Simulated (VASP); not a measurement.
# GaP (P6_3mc) in VASP: notebook, part 2 of 2

VASP 6.6.1. The steps go on from the part before.

## 3. Relaxation of cell and atoms, vdW-DF

Contents of INCAR:

```
SYSTEM = GaP
AGGAC    = 0.0          
ALGO     = Normal         ! electronic algorithm
EDIFF    = 1E-6           ! SCF threshold, eV
EDIFFG   = -0.01          ! ionic threshold
ENCUT    = 600            ! plane-wave cutoff, eV
GGA      = RE             ! functional
IBRION   = 2              ! ionic algorithm
ISIF     = 3              ! what is computed and relaxed
ISMEAR   = -1             ! smearing method
LASPH    = .True.         ! aspherical terms in the spheres
LCHARG   = .False.        ! write CHGCAR
LREAL    = .False.        ! projectors in reciprocal space
LUSE_VDW = .True.       
LWAVE    = .False.        ! write WAVECAR
NELM     = 60             ! most SCF steps
NSW      = 60             ! ionic steps
PREC     = Accurate       ! precision mode
SIGMA    = 0.05           ! smearing width, eV
```

Contents of KPOINTS:

```
k-points
0
Gamma
  8 8 4
  0 0 0
```

Contents of POSCAR:

```
GaP
1.0
    3.8417188846      0.0000000000      0.0000000000
   -1.9208594423      3.3270261483      0.0000000000
    0.0000000000      0.0000000000      6.3329327300
Ga P
2 2
Direct
    0.3333333333      0.6666666667      0.0000544900
    0.6666666667      0.3333333333      0.5000544900
    0.3333333333      0.6666666667      0.3739455100
    0.6666666667      0.3333333333      0.8739455100
```

Potentials or basis: VASP PAW PBE potentials, release 64 (Ga_d, P).

On the command line:

```bash
> cat potpaw_PBE.64/Ga_d/POTCAR potpaw_PBE.64/P/POTCAR > POTCAR
> mpirun -np 1 vasp_std > vasp.out
```

OUTCAR:

```text
SYSTEM = GaP
   EDIFF = 1E-6
   EDIFFG = -0.01
   ENCUT = 600
   GGA = RE
   IBRION = 2
   ISIF = 3
   ISMEAR = -1
   LASPH = .True.
   LREAL = .False.
   NELM = 60
   NSW = 60
   PREC = Accurate

 ion  position               nearest neighbor table
   1  0.333  0.667  0.000-   4 2.36   4 2.36   4 2.36   3 2.37
   2  0.667  0.333  0.500-   3 2.36   3 2.36   3 2.36   4 2.37
   3  0.333  0.667  0.374-   2 2.36   2 2.36   2 2.36   1 2.37
   4  0.667  0.333  0.874-   1 2.36   1 2.36   1 2.36   2 2.37

  LATTYP: Found a hexagonal cell.
 ALAT       =     3.8417188846
 C/A-ratio  =     1.6484633364

  Lattice vectors:

 A1 = (   3.8417188846,   0.0000000000,   0.0000000000)
 A2 = (  -1.9208594423,   3.3270261483,   0.0000000000)
 A3 = (   0.0000000000,   0.0000000000,   6.3329327300)

Analysis of symmetry for initial positions (statically):
=====================================================================
 Subroutine PRICEL returns:
 Original cell was already a primitive cell.

 Routine SETGRP: Setting up the symmetry group for a
 hexagonal supercell.

 Subroutine GETGRP returns: Found 12 space group operations
 (whereof  6 operations were pure point group operations)
 out of a pool of 24 trial point group operations.

The static configuration has the point symmetry C_3v.
 The point group associated with its full space group is C_6v.

Analysis of symmetry for dynamics (positions and initial velocities):
=====================================================================
 Subroutine PRICEL returns:
 Original cell was already a primitive cell.

 Routine SETGRP: Setting up the symmetry group for a
 hexagonal supercell.

 Subroutine GETGRP returns: Found 12 space group operations
 (whereof  6 operations were pure point group operations)
 out of a pool of 24 trial point group operations.

The dynamic configuration has the point symmetry C_3v.
 The point group associated with its full space group is C_6v.

 Subroutine INISYM returns: Found 12 space group operations
 (whereof  6 operations are pure point group operations),
 and found     1 'primitive' translations

[... 122 lines left out ...]
   LORBIT       =      0    0 simple, 1 ext, 2 COOP (PROOUT), +10 PAW based schemes
   GGA     = RE    functional components
   LHFCALC =     F    Hartree Fock is set to
   AEXX    =    0.0000 exact exchange contribution
   IVDW_NL    =     1    kernel type
   BPARAM     = 6.3000
   IVDW    =     0    specifies the selected vdW correction
   LEPSILON=     F    determine dielectric tensor
   LRPA    =     F    only Hartree local field effects (RPA)
 conjugate gradient relaxation of ions
 non-spin polarized calculation
  energy-cutoff  :      600.00
  volume of cell :       80.94
 maximum number of plane-waves:      2743
 NGX is ok and might be reduce to    32
   NGX = 15   NGY = 15   NGZ = 25

--------------------------------------- Ionic step        1  -------------------------------------------

 number of electron      36.0000003 magnetization

 Free energy of the ion-electron system (eV)
  ---------------------------------------------------
  ext. energy  EPLUGINS =         0.00000000
  ---------------------------------------------------
  free energy    TOTEN  =        -6.61619427 eV

  energy without entropy =       -6.61619426  energy(sigma->0) =       -6.61619426

------------------------ aborting loop because EDIFF is reached ----------------------------------------

  FORCE on cell =-STRESS in cart. coord.  units (eV):
  Direction    XX          YY          ZZ          XY          YZ          ZX
  --------------------------------------------------------------------------------------
  -------------------------------------------------------------------------------------
  Total        2.8118314      2.8118314      2.9066010      0.0000000      0.0000000      0.0000000
  in kB       55.6561541     55.6561541     57.5319811      0.0000000      0.0000000      0.0000000
  external PRESSURE =      56.2814298 kB  Pullay stress =       0.0000000 kB
[... 27 lines left out ...]
--------------------------------------- Ionic step        2  -------------------------------------------

 number of electron      35.9999996 magnetization

 E-fermi :   4.2953     XC(G=0):  -9.2135

 val. band max:        3.7687506085   @ k =   0.0000   0.0000   0.0000
 cond. band min:       4.7811444216   @ k =   0.0000   0.0000   0.0000
 fundamental gap:      1.0123938131
 Fermi energy:         4.2952717585

 k-point     1 :       0.0000    0.0000    0.0000
  band No.  band energies     occupation
      1     -10.9220      2.00000
      2     -10.8729      2.00000
      3     -10.8692      2.00000
      4     -10.8692      2.00000
      5     -10.8590      2.00000
      6     -10.8590      2.00000
[... 630 lines left out ...]
--------------------------------------- Ionic step        3  -------------------------------------------

 number of electron      36.0000004 magnetization

 Free energy of the ion-electron system (eV)
  ---------------------------------------------------
  ext. energy  EPLUGINS =         0.00000000
  ---------------------------------------------------
  free energy    TOTEN  =        -6.71288642 eV

  energy without entropy =       -6.71288636  energy(sigma->0) =       -6.71288639

 E-fermi :   4.6998     XC(G=0):  -9.3475

 val. band max:        4.0593723052   @ k =   0.0000   0.0000   0.0000
 cond. band min:       5.3269678639   @ k =   0.0000   0.0000   0.0000
 fundamental gap:      1.2675955587
 Fermi energy:         4.6997694720

 k-point     1 :       0.0000    0.0000    0.0000
  band No.  band energies     occupation
      1     -10.6727      2.00000
      2     -10.6164      2.00000
      3     -10.6123      2.00000
      4     -10.6123      2.00000
      5     -10.6010      2.00000
      6     -10.6010      2.00000
[... 626 lines left out ...]
  energy  without entropy=       -6.7128863563  energy(sigma->0) =       -6.71288639

Total vdW correction in eV:      6.9916802

 reached required accuracy - stopping structural energy minimisation
```

CONTCAR:

```text
GaP
   1.00000000000000
     3.9316113600073801    0.0000000000000000    0.0000000000000000
    -1.9658056800036900    3.4048753156145253   -0.0000000000000000
    -0.0000000000000000    0.0000000000000000    6.4861115674114114
  Ga              P
     2     2
Direct
     0.3333333332999970    0.6666666667000030    0.0001577847810279
     0.6666666667000030    0.3333333332999970    0.5001577847810279
     0.3333333332999970    0.6666666667000030    0.3738422152189673
     0.6666666667000030    0.3333333332999970    0.8738422152189673

  0.00000000E+00  0.00000000E+00  0.00000000E+00
  0.00000000E+00  0.00000000E+00  0.00000000E+00
  0.00000000E+00  0.00000000E+00  0.00000000E+00
  0.00000000E+00  0.00000000E+00  0.00000000E+00
```

Run time: 3.4 min. Hardware: 1 thread of AMD EPYC 9R45 (Zen 5), shared host; peak memory 0.52 GiB.

What came out:

| Quantity | Value |
| --- | --- |
| Free energy | -6.7129 eV |
| Relaxed volume | 21.71 Å³/atom |
| Relaxed cell | a = 3.932 Å, b = 3.932 Å, c = 6.486 Å, α = 90.00°, β = 90.00°, γ = 120.00° |
| Space group after relaxing (to 0.05 Å) | P6_3mc (No. 186) |
| Energy gained by relaxing | 24.2 meV/atom |
| Ionic steps | 3 |
| Pressure after relaxing | 0.0 GPa |
| Largest force after relaxing | 0.009 eV/Å |
| Band gap on the k mesh | 1.27 eV, direct |

Forces in eV/Å, atoms in the order of the input:
```
Ga   0.000  0.000 -0.009
Ga   0.000  0.000 -0.009
P    0.000  0.000  0.009
P    0.000  0.000  0.009
```

The path:
```
step  energy change (eV)  largest force (eV/Å)  pressure (GPa)  volume (Å³)
   1              0.0000                0.0194            5.63        80.94
   2             -0.0798                0.0212           -1.90        89.56
   3             -0.0967                0.0093           -0.01        86.83
```

Final structure:
```
Ga P
1.0
     3.93161    0.00000    0.00000
    -1.96581    3.40488    0.00000
     0.00000    0.00000    6.48611
Ga P
2 2
Direct
  0.33333 0.66667 0.00016
  0.66667 0.33333 0.50016
  0.33333 0.66667 0.37384
  0.66667 0.33333 0.87384
```

Caveat: the PAW data sets were made with another functional, which shifts forces and pressure a little. A k mesh can miss the band edges.
